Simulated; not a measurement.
**TiNi**

Method: PBE, scalar-relativistic; collinear spin; PAW, 420 eV, Γ-centred 12×12×12 mesh, 0.05 eV Gaussian smearing; PAW files: the program's generated set soft_2.

```
Ti Ni
1.0
     3.00993    0.00000    0.00000
     0.00000    3.00993    0.00000
     0.00000    0.00000    3.00993
Ti Ni
1 1
Direct
  0.50000 0.50000 0.50000
  0.00000 0.00000 0.00000
```

The chain of runs began from a cell as deposited in COD, expanded in volume.

Magnetic state: weakly polarised, site spin moments Ti 0.05 μB.

The run above is the reference. The same cell was run again with other input settings; several of them aren't fit for production, so the rows show the settings' effect and aren't properties of the material.

```tsv
keys changed	outcome	ΔE (meV/atom)	P (GPa)	gap on the mesh (eV)	cell moment (μB)	largest force component (eV/Å)	SCF iterations	rough core-seconds	new warnings
none (reference)	converged	0.0	0.1	metal	0.10	0.000	–	–	–
hamiltonian.hubbard: {"sites": [{"species": "Ti", "l": "d", "u_eff": 4.0}], "double_counting": "amf"}	converged	–	1.3	metal	0.01	0.000	69	130	filled band counts differ across k points; magnetization residual over threshold; negative dielectric reading; seeded moment not kept
scf.lower_state_search: "standard"; hamiltonian.xc: "pbe" → "rpbe"	converged	–	4.3	metal	0.20	0.000	40	29	–
hamiltonian.xc: "pbe" → "pbesol"; scf.mixing.algorithm: "msr1"; scf.mixing.beta: 0.5	converged	–	-6.5	metal	0.00	0.000	39	28	seeded moment not kept
basis.ecutwfc: 420 → "58.8 Ry"; scf.occupations.method: "gaussian" → "methfessel_paxton"; scf.occupations.width: 0.05 → 0.15	converged	-2.3	0.0	metal	0.00	0.000	20	40	seeded moment not kept; stability check not made
hamiltonian.hubbard: {"sites": [{"species": "Ti", "l": "d", "u_eff": 2.0}], "double_counting": "fll"}; basis.xc_grid: 1	converged	–	2.7	metal	-0.52	0.000	40	60	filled band counts differ across k points; negative dielectric reading
scf.n_extra_bands: 2; basis.ecutrho_ratio: 4 → 9	converged	0.0	0.1	metal	0.10	0.000	44	27	moment headroom below auto
scf.mixing.algorithm: "anderson"; scf.mixing.beta: 0.05	converged	0.0	0.1	metal	0.10	0.000	102	100	stability check not made
```

ΔE is the energy with the smearing extrapolated to zero. It is left out where the change alters the Hamiltonian or the spin treatment. The varied runs start from atomic densities (corrected by the program's trained start where that serves), with the default search for lower states unless a row changes it.

Problem. What happens with these changes: hamiltonian.hubbard: {"sites": [{"species": "Ni", "l": "d", "u_eff": 6.0}], "double_counting": "fll"}; basis.xc_grid: 4?

Solution. outcome converged, P (GPa) 1.9, gap on the mesh (eV) metal, cell moment (μB) 0.51, largest force component (eV/Å) 0.000, SCF iterations 20, rough core-seconds 17, new warnings filled band counts differ across k points.

Problem. What happens with these changes: scf.lower_state_search: "light"; scf.occupations.width: 0.05 → 0.15?

Solution. outcome converged, ΔE (meV/atom) -1.1, P (GPa) 0.2, gap on the mesh (eV) metal, cell moment (μB) 0.00, largest force component (eV/Å) 0.000, SCF iterations 14, rough core-seconds 13, new warnings seeded moment not kept.

Of the reference: So small a moment in a metal hangs on mesh and smearing, and semilocal functionals can overstate it, so the real crystal may have none. Site moments are of spin, integrated over atomic spheres.

Hardware for the timed runs behind this: 4 threads of Arm Neoverse V1. The hosts were shared with other jobs. The program was a development build.
